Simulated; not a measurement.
Si under changes of volume

One of the cells (20.165 Å³/atom); the others are scaled copies at fixed shape and fractional positions:

```xyz
2
Lattice="0.0000 2.7219 2.7219 2.7219 0.0000 2.7219 2.7219 2.7219 0.0000" Properties=species:S:1:pos:R:3 pbc="T T T"
Si    2.7219    2.7219    2.7219
Si    4.0828    4.0828    4.0828
```

| Item | Value |
| --- | --- |
| Program | unnamed code |
| Functional | BLYP |
| Dispersion | D3(BJ) |
| Potentials or basis | built-in PAW |
| Cutoff | 420 eV (not typed: the program's choice for these potentials) |
| k mesh | 8 × 8 × 8 |
| Occupations | fermi-dirac, width 0.05 eV |
| Spin | no spin polarisation |

| volume (Å³/atom) | energy over the lowest point (meV/atom) | pressure (GPa) | gap on the mesh (eV) |
| --- | --- | --- | --- |
| 18.955 | 11.57 | 4.4 | 0.75 |
| 19.358 | 3.19 | 2.3 | 0.78 |
| 19.761 | 0.00 | 0.3 | 0.81 |
| 20.165 | ? | ? | ? |
| 20.568 | 6.69 | -2.8 | 0.87 |
| 20.971 | 15.38 | -4.0 | 0.89 |
| 21.375 | 26.79 | -5.0 | 0.92 |

Q: What does the run at 20.165 Å³/atom give?

A: Energy over the lowest point 1.37 meV/atom; pressure -1.4 GPa; gap on the mesh 0.84 eV.

Worked out: A Birch-Murnaghan fit of order 3 (a polynomial in V^(-2/3)) to the other rows has its minimum at 19.83 Å³/atom with B0 = V·E''(V) = 86 GPa and B' = 6.6. It gives 1.43 meV/atom at 20.165 Å³/atom, against the run's 1.37, and -dE/dV = -1.4 GPa, against -1.4. A straight line through the other rows of the gap, of slope 1.41 eV per unit of ln V, gives 0.84 eV, against the run's 0.84.

Energies are extrapolated to zero smearing.

Caveats: the PAW data sets come from PBE, with cores solved anew for the run's functional, which leaves a small shift of forces and pressure.

A mesh can miss the band edges.

Time and hardware: 7 timed runs behind this (BLYP+D3(BJ) single point; inputs of 2 atoms) took 0.57 to 0.72 s of wall time each (median 0.59 s), on 2 threads of Arm Neoverse V1. Launch command: `dft run input.yaml --threads 2 --pin off --max-ram 5120MiB --backend cpu --events-out ev --progress --plain --runs-dir out`. The hosts were shared, so the times are rough. The program was a development build.
